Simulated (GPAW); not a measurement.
Crystal: Hf.

```
Hf
1.0
     3.19670    0.00000    0.00000
    -1.59835    2.76842    0.00000
     0.00000    0.00000    5.05780
Hf
2
Direct
  0.66667 0.33333 0.75000
  0.33333 0.66667 0.25000
```

```yaml
Program: GPAW 26.7.0
Task: relaxation of cell and atoms
Functional: PBEsol
Dispersion: D3
Potentials_or_basis: PAW data sets generated in the run's folder for this functional
Cutoff: 600 eV
Basis: pw
k_mesh: 8 × 8 × 5
Occupations: fermi-dirac, width 0.05 eV
Spin: no spin polarisation
```

At the start: pressure -6.2 GPa; volume 22.38 Å³/atom.

Problem. Where does the relaxation end?

Solution. Over 5 steps the energy falls by 24.6 meV/atom and the volume is 21.14 Å³/atom (-5.5 %); space group P6_3/mmc (No. 194, to 0.05 Å).

Step by step:
```tsv
step	energy change (eV)	largest force (eV/Å)	pressure (GPa)	volume (Å³)
1	0.0000	0.0000	-6.20	44.76
2	-0.0267	0.0000	-4.33	43.94
3	-0.0491	0.0000	0.20	42.20
4	-0.0492	0.0000	-0.01	42.27
5	-0.0492	0.0000	-0.04	42.28
```

Final structure:
```
Hf
1.0
     3.13623    0.00000    0.00000
    -1.56811    2.71605    0.00000
     0.00000    0.00000    4.96352
Hf
2
Cartesian
  1.5681 0.9054 3.7226
  0.0000 1.8107 1.2409
```

Caveat: the real-space grid changes only in steps as the cell moves; pairwise dispersion overbinds metals, which lowers pressure and volume.

The PBEsol+D3 cell relaxation behind this (2 atoms in its input) took 1.8 min of wall time on one thread of Arm Neoverse V1. The host was shared, so the time is rough.
